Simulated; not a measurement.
YbP:

```
CELL_PARAMETERS angstrom
0.00000 2.77575 2.77575
2.77575 0.00000 2.77575
2.77575 2.77575 0.00000
ATOMIC_POSITIONS crystal
Yb 0.50000 0.50000 0.50000
P 0.00000 0.00000 0.00000
```

Base run:

| Property | Result |
| --- | --- |
| Program | unnamed code |
| Functional | PBEsol |
| Potentials or basis | built-in PAW |
| Cutoff | 420 eV |
| Density cutoff | 1680 eV |
| k mesh | 8 × 8 × 8 |
| Occupations | fermi-dirac, width 0.05 eV |
| Spin | collinear spin, ferromagnetic start |
| Starting moments | [1.0, 0.0] μB |
| Hubbard terms | Yb f U = 4 eV |

Its results: band gap on the k mesh none (metal or under the smearing width); pressure 0.9 GPa; net moment 0.00 μB per cell.

Q: The run is repeated on the same cell with these changes: hubbard terms from Yb f U = 4 eV to none; hubbard projectors from ortho-atomic (the default) to none. What comes out?

A: Band gap on the k mesh none (metal or under the smearing width); pressure -1.3 GPa; net moment 0.00 μB per cell.

Caveats: spin-orbit coupling is left out, which moves the levels of the heavy elements; the PAW data sets come from PBE, with cores solved anew for the run's functional, which leaves a small shift of forces and pressure; the magnetic or orbital state may not be the lowest (some runs); the density of states is complete only up to the lowest level of the last band computed (some runs); without U or exact exchange the f levels are misplaced, which can close gaps and shift moments and volumes (some runs).

Not every run made on this cell is shown here.

Time and hardware: of two timed runs behind this (inputs of 2 atoms), the shorter took 7.5 s of wall time and the longer 34 s, on 2 threads of Arm Neoverse V1 or Intel Xeon Platinum 8259CL (Skylake/Cascade Lake). Among them: PBEsol band structure, 7.5 s. Launch command: `dft run input.yaml --threads 2 --pin off --max-ram 5632MiB --backend cpu --events-out ev --progress --plain --runs-dir out`. The hosts were shared, so the times are rough. The program was a development build.
